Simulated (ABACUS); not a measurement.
HRh:

```xyz
2
Lattice="0.0000 2.0125 2.0125 2.0125 0.0000 2.0125 2.0125 2.0125 0.0000" Properties=species:S:1:pos:R:3 pbc="T T T"
Rh    0.0000    0.0000    0.0000
H     2.0125    2.0125    2.0125
```

The cell comes from a database or a generator and needn't be the stable form of this composition.

Base run:

| Quantity | Value |
| --- | --- |
| Program | ABACUS 3.10.1 |
| Functional | PBE |
| Potentials or basis | PseudoDojo NC SR 0.4.1 PBE standard |
| Cutoff | 1361 eV |
| Density cutoff | 5442 eV |
| Basis | DZP LCAO (the cutoffs set its grid) |
| k mesh | 11 × 11 × 11 |
| Occupations | fermi-dirac, width 0.05 eV |
| Spin | no spin polarisation |

Its results: band gap on the k mesh none (metal or under the smearing width); pressure 4.0 GPa.

The run is repeated on the same cell with these changes: basis from DZP LCAO (the cutoffs set its grid) to TZDP LCAO (the cutoffs set its grid); orbital files from Rh Rh_confined-atom_7au_3s2p2d1f.orb, H H_confined-atom_6au_2s1p.orb to Rh Rh_confined-atom_7au_4s3p3d1f.orb, H H_confined-atom_6au_3s2p.orb. What comes out?

Band gap on the k mesh none (metal or under the smearing width); pressure 2.6 GPa.

Caveats: the atomic orbitals were generated for these runs and aren't a published set; the basis of atomic orbitals isn't converged, which shifts pressures, moduli and gaps.

Run times: of two timed runs behind this (PBE single point; inputs of 2 atoms), the shorter needed 4.7 s of wall time and the longer 7.8 s, on 4 MPI ranks of AMD EPYC 7B13 (Zen 3). Launch command: `OMP_NUM_THREADS=1 mpirun -np 4 abacus > log`. The hosts were shared with other jobs, which can slow a run.
